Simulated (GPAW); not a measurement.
A run of GPAW 26.7.0:

File run.py:

```python
from ase import Atoms
from ase.dft.bandgap import bandgap
from ase.io import write
from ase.units import GPa
from gpaw import GPAW, PW

atoms = Atoms(['Pd', 'Mn'],
              cell=[[3.11012508, 0.0, 0.0],
                    [0.0, 3.11012508, 0.0],
                    [0.0, 0.0, 3.11012508]],
              scaled_positions=[[0.5, 0.5, 0.5],
                                [0.0, 0.0, 0.0]],
              pbc=True)
atoms.set_initial_magnetic_moments([0.0, 5.5])

calc = GPAW(mode=PW(600),
            xc='PBE',
            kpts={'size': (9, 9, 9), 'gamma': True},
            occupations={'name': 'fermi-dirac', 'width': 0.05},
            nbands=29,
            convergence={'density': 1e-05, 'energy': 1e-05},
            maxiter=150,
            txt='gpaw.txt')
atoms.calc = calc
energy = atoms.get_potential_energy()
forces = atoms.get_forces()
stress = atoms.get_stress()
calc.write('gs.gpw')
write('result.traj', atoms)
print(f'Energy: {energy:.6f} eV')
print('Forces (eV/A):')
print(forces.round(4))
print('Stress (GPa):', (stress / GPa).round(3))
print('Moments:', calc.get_magnetic_moments().round(3))
print('Fermi level:', round(calc.get_fermi_level(), 4), 'eV')
print(f'Gap: {bandgap(calc)[0]:.4f} eV, direct: {bandgap(calc, direct=True)[0]:.4f} eV')
```

Potentials or basis: GPAW PAW data sets (gpaw-data 1.2.1), pw.

Run with:

```sh
$ OMP_NUM_THREADS=1 python run.py
```

Hardware: 1 thread of Arm Neoverse V2, on a shared host.

**Question.** How long does it take, and how much memory?

**Answer.** It took 51 s on 1 thread of Arm Neoverse V2, with other jobs on the host, peak memory 0.17 GiB. Counts: scf iterations 15, plane waves 1021, bands 29, k points 35.
